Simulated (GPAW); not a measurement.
# HfS2: single point with PBE

Crystal: HfS2.

```
Hf S
1.0
     3.63966    0.00000    0.00000
    -1.81983    3.15204    0.00000
     0.00000    0.00000    6.05556
Hf S
1 2
Direct
  0.00000 0.00000 0.00000
  0.33333 0.66667 0.23605
  0.66667 0.33333 0.76395
```

The cell is a database's computed one.

- Program: GPAW 26.7.0
- Task: single point
- Functional: PBE
- Potentials or basis: GPAW PAW data sets (gpaw-data 1.2.1)
- Cutoff: 500 eV
- Basis: pw
- k mesh: 7 × 7 × 4
- Occupations: fermi-dirac, width 0.05 eV
- Spin: no spin polarisation

The pressure is 2.0 GPa and the largest force is 0.242 eV/Å. The band gap on the k mesh is 1.24 eV, indirect (least direct gap 1.92 eV).

Forces on the atoms (eV/Å):
```
Hf   0.000  0.000  0.000
S    0.000  0.000  0.242
S    0.000  0.000 -0.242
```

Stress tensor (GPa, compression positive):
```
1.75 0.00 0.00
0.00 1.75 0.00
0.00 0.00 2.52
```

Levels at points of the mesh, in eV from the valence-band top:
| k point | band 8 | band 9 | band 10 | band 11 | band 12 | band 13 | band 14 | band 15 | band 16 | band 17 |
| --- | --- | --- | --- | --- | --- | --- | --- | --- | --- | --- |
| (0.00, 0.00, 0.00) | -2.73 | -2.73 | -0.05 | -0.03 | -0.03 | 2.03 | 2.03 | 2.72 | 5.56 | 5.59 |
| (0.00, 0.00, 0.50) | -2.71 | -2.71 | -1.59 | -0.12 | -0.12 | 2.00 | 2.00 | 2.97 | 5.90 | 5.90 |

Run time: 14 s on 1 thread of Arm Neoverse V2 (shared host), peak memory 0.17 GiB.

The gap isn't set beside the measured one, since this odd mesh misses points on the zone boundary.

Caveat: the cutoff is short for stress and forces, so pressures can be off by a GPa or more; spin-orbit coupling is left out, which moves the levels of the heavy elements; an odd mesh through Γ misses points on the zone boundary, where band edges often lie; this functional lacks dispersion, which binds the layers, so the pressure and a relaxed spacing across them are unreliable.
